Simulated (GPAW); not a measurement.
Here is a GPAW 26.7.0 calculation.

The input run.py:

```python
from ase import Atoms
from ase.filters import FrechetCellFilter
from ase.io import write
from ase.optimize import BFGS
from ase.units import GPa
from gpaw import GPAW, PW

atoms = Atoms(['Y', 'Cu'],
              cell=[[3.45811539, 0.0, 0.0],
                    [0.0, 3.45811539, 0.0],
                    [0.0, 0.0, 3.45811539]],
              scaled_positions=[[0.0, 0.0, 0.0],
                                [0.5, 0.5, 0.5]],
              pbc=True)

calc = GPAW(mode=PW(600),
            xc='PBE',
            kpts={'size': (8, 8, 8), 'gamma': True},
            occupations={'name': 'fermi-dirac', 'width': 0.05},
            nbands=23,
            convergence={'density': 1e-05, 'forces': 0.0001},
            maxiter=150,
            txt='gpaw.txt')
atoms.calc = calc
opt = BFGS(FrechetCellFilter(atoms, scalar_pressure=2 * GPa), trajectory='relax.traj', logfile='-')
done = opt.run(fmax=0.02, steps=60)
calc.write('gs.gpw')
write('result.traj', atoms)
print('Converged:', done)
print('Cell:', atoms.cell.cellpar().round(4))
print('Volume:', round(atoms.get_volume(), 4))
print(atoms.get_scaled_positions().round(5))
```

Potentials or basis: GPAW PAW data sets (gpaw-data 1.2.1), pw.

Launch:

```sh
$ OMP_NUM_THREADS=1 python run.py
```

Q: What does it give for the relaxed volume?

A: 20.52 Å³/atom.

Q: Predict the band gap on the k mesh.

A: None (metal or under the smearing width).

Q: What does it give for the relaxed cell?

A: a = 3.449 Å, b = 3.449 Å, c = 3.449 Å, α = 90.00°, β = 90.00°, γ = 90.00°.

The path:
| step | energy change (eV) | largest force (eV/Å) | pressure (GPa) | volume (Å³) |
| --- | --- | --- | --- | --- |
| 1 | 0.0000 | 0.0000 | 1.40 | 41.35 |
| 2 | 0.0007 | 0.0000 | 1.53 | 41.29 |
| 3 | 0.0036 | 0.0000 | 2.00 | 41.03 |

Caveat: with these Cu and Au data sets, volumes or pressures lay over 1.5 % or 2 GPa off other programs in two to four cells of ten; the real-space grid changes only in steps as the cell moves.

The PBE cell relaxation behind this (2 atoms in its input) needed 41 s on one thread of Arm Neoverse V2. The host was shared with other jobs, which can slow a run.
